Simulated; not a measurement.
A 6-atom cell of H₄NBr started from a crystallographic database with hydrogen sites as listed, relaxed with r2SCAN+rVV10: 4 runs, each a calculation of independent-particle optics. The symmetry is P-43m (No. 215, cubic); conventional cell a = 3.986 Å, 10.55 Å³ an atom. H is surrounded by 1 N at 1.03 Å and 1 Br at 2.42 Å; Br is surrounded by 4 H at 2.42 Å; N is surrounded by 4 H at 1.03 Å. Calculated for a static, non-magnetic cell.

```
H Br N
1.0
     3.98575    0.00000    0.00000
     0.00000    3.98575    0.00000
     0.00000    0.00000    3.98575
H Br N
4 1 1
Cartesian
  0.5961 0.5961 0.5961
  0.5961 3.3896 3.3896
  3.3896 3.3896 0.5961
  3.3896 0.5961 3.3896
  1.9929 1.9929 1.9929
  0.0000 0.0000 0.0000
```

On meshes this coarse, single peaks can be features of the mesh. No local fields, no excitons; the zone sum runs over the cells of the mesh, and ε∞ includes the bands left out of the spectrum. Up to four peaks are listed, those above 15 % of the tallest and inside the complete range; the four can differ from row to row. Rows marked drawn have settings drawn at random (some not listed).

```csv
functional,k mesh,broadening (eV),scissors (eV),range (eV),settings,direct gap on the mesh before scissors (eV),ε∞ xx,ε∞ yy,ε∞ zz,complete up to (eV),tallest peaks of mean ε₂ (eV)
PBE,6×6×6,0.1,0.00,0–19,chosen,4.34,3.38,3.38,3.38,19.0,7.25 8.00 9.20 9.55
r2SCAN,6×6×6,0.1,0.00,0–19,chosen,4.93,3.14,3.14,3.14,19.0,7.80 8.55 9.85 10.25
PBE,6×6×6,0.1,1.24 (to HSE06),0–19,chosen,4.34,3.09,3.09,3.09,19.0,8.45 9.25 10.45 10.75
PBEsol,4×4×4,0.03,2.50,0.5–10,drawn,4.20,2.91,2.91,2.91,10.0,9.60
```

The fundamental gap is indirect (4.26 eV with PBE on 6×6×6); the table holds the direct one. The two differ by only 0.07 eV.

The runs are scalar-relativistic, without spin-orbit coupling.

Run times: 4 timed runs behind this (inputs of 6 atoms) needed 5.9 to 12 s of wall time each, on 2 threads of AMD EPYC 7R13 (Zen 3). Launch command: `dft run input.yaml --threads 2 --pin off --max-ram 18432MiB --backend cpu --events-out ev --progress --plain --runs-dir out`. The hosts were shared, and the program was a development build.
